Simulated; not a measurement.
ZnGeAs2: pressure and gap against volume

A database entry relaxed whole under r2SCAN (I-42d):

```xyz
8
Lattice="-2.8359 2.8359 5.5978 2.8359 -2.8359 5.5978 2.8359 2.8359 -5.5978" Properties=species:S:1:pos:R:3 pbc="T T T"
Zn    0.0000    0.0000    0.0000
Zn    0.0000    2.8359    2.7989
Ge    0.0000    0.0000    5.5978
Ge    2.8359    0.0000    2.7989
As    1.4246    1.4180    1.3995
As    1.4180    4.2473   -1.3995
As    1.4114    1.4180    6.9973
As    1.4180   -1.4114    4.1984
```

The cell was scaled uniformly, its shape held, and the atoms relaxed at each volume with plane-wave PAW DFT (r2SCAN, 500 eV, 8×8×8 Γ-centred mesh, fermi-dirac occupations of width 0.020 eV; no spin, no spin-orbit coupling). One row is withheld.

| volume (Å³/atom) | energy over the lowest (meV/atom) | pressure (GPa) | gap over mesh and path (eV) |
| --- | --- | --- | --- |
| 21.160 | 19.9 | 4.99 | 1.018 |
| 21.610 | ? | ? | ? |
| 22.060 | 2.1 | 1.49 | 0.739 |
| 22.510 | 0.0 | 0.01 | 0.607 |
| 22.961 | 1.9 | -1.31 | 0.481 |
| 23.411 | 7.2 | -2.49 | 0.359 |
| 23.861 | 15.7 | -3.55 | 0.244 |

Q: Fit the pressures of the other rows to the third-order Birch-Murnaghan form.

A: With f = [(V₀/V)^(2/3) − 1]/2 and P = 3B₀f(1 + 2f)^(5/2)[1 + 3(B₀′ − 4)f/2], least squares gives V₀ = 22.51 Å³ an atom, B₀ = 69.8 GPa and B₀′ = 4.6; the rows miss the fit by less than 0.01 GPa. The slope of the energies differs from these pressures by less than 0.05 GPa.

Q: How does the gap move with volume?

A: A parabola in ln(V/V₀) through the other rows has the slope dE_g/d ln V = -6.4 eV at V₀, so by B₀ the gap moves by +92 meV a GPa at this fixed shape: it widens under pressure.

Q: What does the withheld row hold?

A: The fit gives 3.14 GPa at 21.610 Å³; the run gave 3.14 GPa and 8.5 meV an atom. Its gap is 0.877 eV, against 0.875 eV from the parabola.

Caveats: the shape of the cell was held, so B₀ is an upper bound where the axes differ in stiffness; 0 K, fixed nuclei; the symmetry was kept, and this need not be the phase that is stable at 0 K; one mesh for all volumes; r2SCAN gaps lie as a rule under measured ones; the slope of the gap can be off by tens of per cent, more where shallow d levels or spin-orbit coupling act on the edges; no spin-orbit coupling, which narrows gaps of heavier elements; pressure is positive in compression.

Timing: 8 timed runs behind this (inputs of 8 atoms) took 3.1 to 5.1 min of wall time each (median 4.4 min), on 2 threads of Arm Neoverse V2. Launch command: `dft run input.yaml --threads 2 --pin off --max-ram 5632MiB --backend cpu --events-out ev --progress --plain --runs-dir out`. The hosts were shared with other jobs. The program was a development build.
